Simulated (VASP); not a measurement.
Crystal: PbAu2.

```xyz
6
Lattice="0.0000 3.9635 3.9635 3.9635 0.0000 3.9635 3.9635 3.9635 0.0000" Properties=species:S:1:pos:R:3 pbc="T T T"
Pb    5.9452    5.9452    5.9452
Pb    3.9635    3.9635    3.9635
Au    2.9726    0.9909    2.9726
Au    2.9726    2.9726    0.9909
Au    0.9909    2.9726    2.9726
Au    0.9909    0.9909    0.9909
```

```yaml
Program: VASP 6.6.1
Task: relaxation of cell and atoms
Functional: revPBE
Dispersion: D3
Potentials_or_basis: VASP PAW PBE potentials, release 64 (Pb_d, Au)
Cutoff: 600 eV
k_mesh: 6 × 6 × 6
Occupations: fermi-dirac, width 0.05 eV
Spin: no spin polarisation
```

At the start: pressure 5.0 GPa; volume 20.75 Å³/atom.

Question: Where does the relaxation end?

Answer: Over 3 steps the energy falls by 20.0 meV/atom and the volume is 22.13 Å³/atom (+6.6 %); space group Fd-3m (No. 227, to 0.05 Å).

Step by step:
| step | energy change (eV) | largest force (eV/Å) | pressure (GPa) | volume (Å³) |
| --- | --- | --- | --- | --- |
| 1 | 0.0000 | 0.0000 | 5.01 | 124.53 |
| 2 | -0.0993 | 0.0000 | -1.66 | 136.60 |
| 3 | -0.1198 | 0.0000 | 0.01 | 132.77 |

Final structure:
```
Pb Au
1.0
     0.00000    4.04905    4.04905
     4.04905    0.00000    4.04905
     4.04905    4.04905    0.00000
Pb Au
2 4
Direct
  0.75000 0.75000 0.75000
  0.50000 0.50000 0.50000
  0.12500 0.62500 0.12500
  0.12500 0.12500 0.62500
  0.62500 0.12500 0.12500
  0.12500 0.12500 0.12500
```

Caveat: the PAW data sets were made with another functional, which shifts forces and pressure a little; pairwise dispersion overbinds metals, which lowers pressure and volume.

The revPBE+D3 cell relaxation behind this (6 atoms in its input) needed 3.1 min of wall time on one MPI rank of Intel Xeon 6975P-C (Granite Rapids). Launch command: `mpirun -np 1 vasp_std > vasp.out`. The host was shared with other jobs.
